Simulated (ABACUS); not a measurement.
# SnS (Cmcm) in ABACUS: single point with WC

Aim: the single point of SnS with WC.

Program: ABACUS 3.10.1. These are calculated values, not measurements. Logs are shortened: lines on timing, memory, paths and dates and some standing lists are left out, and cuts for length are marked.

## Step 1: The crystal as given

It takes space group Cmcm (No. 63, orthorhombic). Conventional cell: a = 4.148 Å, b = 11.480 Å, c = 4.177 Å, α = 90.00°, β = 90.00°, γ = 90.00°. Sn (site symmetry m2m) has 5 S at 2.63 to 2.96 Å as nearest neighbours. Around S (site symmetry m2m) lie 5 Sn at 2.63 to 2.96 Å.

Measurements of this composition are mostly on another form, of space group No. 62.

## Step 2: Single point, WC

File run_abacus.py:

```python
"""ABACUS run from a structure file: ASE reads it, the script writes STRU, KPT and INPUT."""
import re
import subprocess
import spglib
from ase import Atoms
from ase.io import read
from ase.units import Bohr

atoms = read("SnS.cif")
cell, frac, numbers = spglib.standardize_cell((atoms.cell[:], atoms.get_scaled_positions(), atoms.numbers), to_primitive=True, symprec=1e-4)
atoms = Atoms(numbers=numbers, cell=cell, scaled_positions=frac, pbc=True)  # the primitive cell
atoms = atoms[(-atoms.numbers).argsort(kind="stable")]  # ABACUS lists atoms element by element
pseudo = {'Sn': 'Sn.upf', 'S': 'S.upf'}
orbital = {}
magmoms = None
kmesh = [6, 6, 6]
params = {
    'suffix': 'SnS',
    'calculation': 'scf',
    'basis_type': 'pw',
    'pseudo_dir': './',
    'symmetry': 1,
    'dft_functional': 'wc',
    'ecutwfc': 73,
    'pseudo_rcut': 10,
    'nspin': 1,
    'nbands': 30,
    'ks_solver': 'dav',
    'smearing_method': 'fd',
    'smearing_sigma': 0.00367493,
    'scf_thr': 1e-08,
    'scf_nmax': 100,
    'mixing_type': 'broyden',
    'mixing_beta': 0.7,
    'cal_force': 1,
    'cal_stress': 1,
    'out_chg': 1,
    'out_pot': 2,
    'out_elf': 1,
}

symbols = atoms.get_chemical_symbols()
elements = list(dict.fromkeys(symbols))
lines = ["ATOMIC_SPECIES"] + [f"{e} {atoms.get_masses()[symbols.index(e)]:.4f} {pseudo[e]}" for e in elements]
if orbital:
    lines += ["", "NUMERICAL_ORBITAL"] + [orbital[e] for e in elements]
lines += ["", "LATTICE_CONSTANT", f"{1 / Bohr:.10f}", "", "LATTICE_VECTORS"]
lines += [" ".join(f"{x:.10f}" for x in v) for v in atoms.cell]
lines += ["", "ATOMIC_POSITIONS", "Direct"]
for e in elements:
    lines += ["", e, "0.0", str(symbols.count(e))]
    for i, p in enumerate(atoms.get_scaled_positions(wrap=False)):
        if symbols[i] == e:
            mag = "" if magmoms is None else " mag " + " ".join(str(x) for x in (magmoms[i] if isinstance(magmoms[i], list) else [magmoms[i]]))
            lines.append(" ".join(f"{x:.10f}" for x in p) + " 1 1 1" + mag)
open("STRU", "w").write("\n".join(lines) + "\n")
open("KPT", "w").write("K_POINTS\n0\nGamma\n%d %d %d 0 0 0\n" % tuple(kmesh))
open("INPUT", "w").write("INPUT_PARAMETERS\n" + "".join(f"{k:<20s}{v}\n" for k, v in params.items()))

done = subprocess.run(['mpirun', '-np', '4', 'abacus'])
if done.returncode:
    raise SystemExit(done.returncode)
log = open("OUT.SnS/running_scf.log").read()
print("final energy (eV):", re.findall(r"FINAL_ETOT_IS (\S+)", log))
```

File SnS.cif:

```cif
data_SnS
_cell_length_a 4.14800000
_cell_length_b 11.48000000
_cell_length_c 4.17700000
_cell_angle_alpha 90.00000000
_cell_angle_beta 90.00000000
_cell_angle_gamma 90.00000000
_space_group_name_H-M_alt 'Cmcm'
_space_group_name_Hall '-C 2c 2'
_space_group_IT_number 63
loop_
_space_group_symop_operation_xyz
'x,y,z'
'-x,-y,-z'
'-x,-y,z+1/2'
'x,y,-z+1/2'
'x,-y,-z'
'-x,y,z'
'-x,y,-z+1/2'
'x,-y,z+1/2'
'x+1/2,y+1/2,z'
'-x+1/2,-y+1/2,-z'
'-x+1/2,-y+1/2,z+1/2'
'x+1/2,y+1/2,-z+1/2'
'x+1/2,-y+1/2,-z'
'-x+1/2,y+1/2,z'
'-x+1/2,y+1/2,-z+1/2'
'x+1/2,-y+1/2,z+1/2'
loop_
_atom_site_label
_atom_site_type_symbol
_atom_site_symmetry_multiplicity
_atom_site_Wyckoff_symbol
_atom_site_fract_x
_atom_site_fract_y
_atom_site_fract_z
_atom_site_occupancy
Sn1 Sn 4 c 0.0000000000 0.8800000000 0.7500000000 1
S1 S 4 c 0.0000000000 0.6510000000 0.7500000000 1
```

Potentials or basis: PseudoDojo NC SR 0.5 PBE standard, plane waves.

The run is started by

```
$ OMP_NUM_THREADS=1 python run_abacus.py > log
```

running log:

```text
ABACUS v3.10.1

               Atomic-orbital Based Ab-initio Computation at UStc

 ------------------------------------------------------------------------------------

 READING GENERAL INFORMATION
                           global_out_dir = OUT.SnS/
                           global_in_card = INPUT
                               pseudo_dir = ./
                              orbital_dir =
                                    DSIZE = 4
                                    GSIZE = 1

 READING UNITCELL INFORMATION
                                    ntype = 2
                  lattice constant (Bohr) = 1.88973
              lattice constant (Angstrom) = 1

 READING ATOM TYPE 1
                               atom label = Sn
                      L=0, number of zeta = 1
                      L=1, number of zeta = 1
                      L=2, number of zeta = 1
             number of atom for this type = 2

 READING ATOM TYPE 2
                               atom label = S
                      L=0, number of zeta = 1
                      L=1, number of zeta = 1
                      L=2, number of zeta = 1
             number of atom for this type = 2

                        TOTAL ATOM NUMBER = 4
DIRECT COORDINATES
    atom                   x                   y                   z     mag                  vx                  vy                  vz
taud_Sn1            0.1200000000        0.8800000000        0.7500000000  0.0000        0.0000000000        0.0000000000        0.0000000000
taud_Sn2            0.8800000000        0.1200000000        0.2500000000  0.0000        0.0000000000        0.0000000000        0.0000000000
taud_S1            0.3490000000        0.6510000000        0.7500000000  0.0000        0.0000000000        0.0000000000        0.0000000000
taud_S2            0.6510000000        0.3490000000        0.2500000000  0.0000        0.0000000000        0.0000000000        0.0000000000

                          Volume (Bohr^3) = 671.138
                             Volume (A^3) = 99.4522

 Lattice vectors: (Cartesian coordinate: in unit of a_0)
               +2.074               -5.74                  +0
               +2.074               +5.74                  +0
                   +0                  +0              +4.177
 Reciprocal vectors: (Cartesian coordinate: in unit of 2 pi/a_0)
             +0.24108           -0.087108                  +0
             +0.24108           +0.087108                  -0
                   -0                  -0           +0.239406
 The esolver type has been set to : ksdft_pw

                PAO radial cut off (Bohr) = 10

 Read in pseudopotential file is Sn.upf
                     pseudopotential type = NC
          exchange-correlation functional = PBE
                 nonlocal core correction = 1
                        valence electrons = 14
                                     lmax = 2
[... 218 lines left out ...]
 Init Non-Local PseudoPotential table :
 Init Non-Local-Pseudopotential done.

                                     npwx = 1774

 Make real space PAO into reciprocal space.
       max mesh points in Pseudopotential = 1001
     dq(describe PAO in reciprocal space) = 0.01
                                    max q = 1030

 number of pseudo atomic orbitals for Sn is 3
WARNING: norm of atomic wavefunction # 2 of atomic type Sn is 0.999999, renormalized
WARNING: norm of atomic wavefunction # 3 of atomic type Sn is 0.999616, renormalized

 number of pseudo atomic orbitals for S is 2
WARNING: norm of atomic wavefunction # 2 of atomic type S is 0.999996, renormalized

 -------------------------------------------
 SELF-CONSISTENT
 -------------------------------------------
                                 init_chg = atomic

 PW ALGORITHM --------------- ION=   1  ELEC=   1--------------------------------
 Notice: Threshold on eigenvalues was too large.
 hsover_error=0.4 > DRHO=0.169685
 Origin diag ethr = 0.01
 New diag ethr = 0.000424213

 Density error is 0.166194833278
                          Error Threshold = 0.000424212644925
----------------------------------------------------------
     Energy           Rydberg                 eV
----------------------------------------------------------
 E_KohnSham     -358.8819595276      -4882.8395589805
 E_Harris       -360.8660580399      -4909.8346041411
 E_Fermi        0.5909071398         8.0397040903
----------------------------------------------------------
[... 63 lines left out ...]
 Density error is 7.70914182535e-09
                          Error Threshold = 4.57982867731e-10
----------------------------------------------------------
     Energy           Rydberg                 eV
----------------------------------------------------------
 E_KohnSham     -358.9365107755      -4883.5817667850
 E_KS(sigma->0) -358.9365092666      -4883.5817462557
 E_Harris       -358.9360914158      -4883.5760611040
 E_band         -15.6231097429       -212.5633129821
 E_one_elec     -114.5242826137      -1558.1828029082
 E_Hartree      80.5556034472        1096.0152127103
 E_xc           -100.0942000307      -1361.8514571688
 E_Ewald        -224.8736285606      -3059.5626783598
 E_entropy(-TS) -0.0000030177        -0.0000410586
 E_descf        0.0000000000         0.0000000000
 E_exx          0.0000000000         0.0000000000
 E_Fermi        0.5985500412         8.1436910978
----------------------------------------------------------

 charge density convergence is achieved
 final etot is -4883.5817668 eV
 EFERMI = 8.1436910978 eV
The vacuum level is 8.3826708428 eV

 STATE ENERGY(eV) AND OCCUPATIONS    NSPIN == 1
 1/52 kpoint (Cartesian) = 0.0000 0.0000 0.0000 (1758 pws)
       1       -13.3446     0.00925926
       2       -13.3420     0.00925926
       3       -13.3325     0.00925926
       4       -13.3187     0.00925926
       5       -13.3134     0.00925926
       6       -13.3132     0.00925926
[... 182 lines left out ...]
      29        16.1017    2.79548e-71
      30        17.5666    5.27806e-84

[... levels at 46 further k points ...]

------------------------------------------------------------------------------------------
 TOTAL-FORCE (eV/Angstrom)
------------------------------------------------------------------------------------------
                       Sn1         0.0000000000        -0.4253893588         0.0000000000
                       Sn2         0.0000000000         0.4253893588         0.0000000000
                        S1         0.0000000000         0.0336881315         0.0000000000
                        S2         0.0000000000        -0.0336881315         0.0000000000
------------------------------------------------------------------------------------------

----------------------------------------------------------------
 TOTAL-STRESS (KBAR)
----------------------------------------------------------------
       -44.8372048512         0.0000000000         0.0000000000
         0.0000000000       -27.4475242299         0.0000000000
         0.0000000000        -0.0000000000       -44.9261613445
----------------------------------------------------------------
 TOTAL-PRESSURE: -39.070297 KBAR

 --------------------------------------------
 !FINAL_ETOT_IS -4883.5817667850033104 eV
 --------------------------------------------
```

It took 40 s on 4 MPI ranks of Intel Xeon Platinum 8488C (Sapphire Rapids), shared host; peak memory 0.48 GiB.

What came out:

```yaml
Free_energy: -4883.5818 eV
Pressure: -3.9 GPa
Largest_force: 0.425 eV/Å
Band_gap_on_the_k_mesh: 0.58 eV, indirect (least direct gap 0.64 eV)
```

Forces on the atoms (eV/Å):
```
Sn   0.000 -0.425  0.000
Sn   0.000  0.425  0.000
S    0.000  0.034  0.000
S    0.000 -0.034  0.000
```

Stress tensor (GPa, compression positive):
```
-4.48  0.00  0.00
 0.00 -2.74  0.00
 0.00  0.00 -4.49
```

Caveat: the potentials were made for another functional, which shifts forces and pressure; spin-orbit coupling is left out, which moves the levels of the heavy elements; the cell was measured hot, at 905 K. A k mesh can miss the band edges.
